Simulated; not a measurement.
input.yaml for NbIr

```yaml
crystal:
  lattice:
    - [2.848, 0.0, 0.0]
    - [0.0, 2.848, 0.0]
    - [0.0, 0.0, 3.863]
  atoms:
    - { symbol: Nb, position: [0.5, 0.5, 0.5] }
    - { symbol: Ir, position: [0.0, 0.0, 0.0] }
basis:
  ecutwfc: 420
kpoints:
  mp_grid: { kspacing: 0.37 }
hamiltonian:
  xc: pbe
scf:
  occupations: { method: gaussian, width: 0.1 }
  max_iter: 60
output:
  forces: true
  stress: true
  eigenvalues: true
```

Command:

```bash
dft run input.yaml --threads 1 --pin off --max-ram 1331MiB --backend cpu --events-out ev --progress --plain --runs-dir out
```

From the log (HF is the Harris–Foulkes energy, dr2 the density residual in eV):

```text
Pseudopotential: Nb, paw, valence charge 13, recommended cutoff 420 eV (normal)
Pseudopotential: Ir, paw, valence charge 17, recommended cutoff 420 eV (normal)
Crystal: 2 atoms, lattice volume = 31.333 Å³
Basis set: ecut = 420 eV, 625 PW (Γ), exchange–correlation on 40×40×54 points (8 copies of the dense FFT grid, shifted against one another)
Bands: 19, of which v1, the nominal top of the filled ones, is band 15 counted from 1 (14 counted from 0)
Symmetry: 16 space group operations
Space group: P4/mmm (ITA 123), of the structure as read, at distance tolerance 3.2e-5 Å
k-points: 30 of 180
Initial density: superposition of atomic densities, corrected by the library's trained network
SCF iter   1: HF=-16488.643141 eV  Δρ=6.93e-3  dr2=1.54e-2
SCF iter   2: HF=-16488.640038 eV  Δρ=2.11e-3  dr2=9.25e-4
SCF iter   3: HF=-16488.640097 eV  Δρ=9.33e-4  dr2=1.62e-4
SCF iter   4: HF=-16488.640126 eV  Δρ=7.94e-5  dr2=4.48e-7
SCF iter   5: HF=-16488.640089 eV  Δρ=1.70e-5  dr2=2.49e-8
SCF iter   6: F=-16488.640089 eV  HF=-16488.640089 eV  Δρ=2.36e-6  dr2=1.70e-9
SCF 1 converged in 6 iterations: F = -16488.640089 eV  dr2 = 1.70e-9
SCF converged after 6 iterations
Free energy (F): -16488.640089 eV
E sigma→0 (E₀):  -16488.635982 eV
Entropy (-TS):   -0.008214 eV (-4.107 meV/atom)
Fermi energy:    21.926642 eV
--- Forces (eV/Å), atoms counted from 1 ---
  atom   1  Nb     0.00000000     0.00000000     0.00000000
  atom   2  Ir    -0.00000000     0.00000000     0.00000000
--- Stress (GPa, compression-positive) ---
        6.710438       0.000000       0.000000
        0.000000       6.710438       0.000000
        0.000000       0.000000       8.476514
  P = ⅓ Tr σ = 7.2991 GPa (72.991 kbar)
```

These settings were drawn at random to show what each does; none of the numbers is a converged property of the crystal.

Time and hardware: of two timed runs behind this (PBE single point; inputs of 2 atoms), the shorter took 2.9 s of wall time and the longer 4.3 s, on one thread (processor not recorded). The program was a development build.
